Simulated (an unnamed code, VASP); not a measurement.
# Two plane-wave programs on Li2O

```
O Li
1.0
     0.00000    2.32685    2.32685
     2.32685    0.00000    2.32685
     2.32685    2.32685    0.00000
O Li
1 2
Direct
  0.00000 0.00000 0.00000
  0.25000 0.25000 0.25000
  0.75000 0.75000 0.75000
```

The cell comes from a database or a generator and needn't be the stable form of this composition.

Alike in both runs: task single point; functional RPBE; k mesh 10 × 10 × 10; occupations gaussian, width 0.02 eV; no spin polarisation.

|  | VASP | unnamed code |
| --- | --- | --- |
| version | VASP 6.6.1 | unnamed code |
| potentials or method | VASP PAW PBE potentials, release 54 (O, Li_sv) | unnamed-code PAW |
| plane-wave cutoff (eV) | 520 | 420 |
| valence electrons in the cell | 12 | 12 |

The unnamed code gave:

| Item | Value |
| --- | --- |
| gap on the k mesh at the Fermi level (eV) | 5.09 |
| least direct gap on the mesh (eV) | 5.20 |

**Question.** Which values does VASP return?

**Answer.** gap on the k mesh at the Fermi level (eV): 5.06; least direct gap on the mesh (eV): 5.22.

 As with any semilocal functional, this RPBE gap is likely too small. A k mesh can miss the band edges.

Run times:

- unnamed code: 0.42 s of wall time on 2 threads of an Intel Xeon 6975P-C (Granite Rapids), started by `dft run input.yaml --threads 2 --pin off --max-ram 5632MiB --backend cpu --events-out ev --progress --plain --runs-dir out`.

Each time is that of a single run on a shared host, so it is rough. A run may also have computed things that aren't shown. The unnamed code was a development build. These times show the scale of the cost.
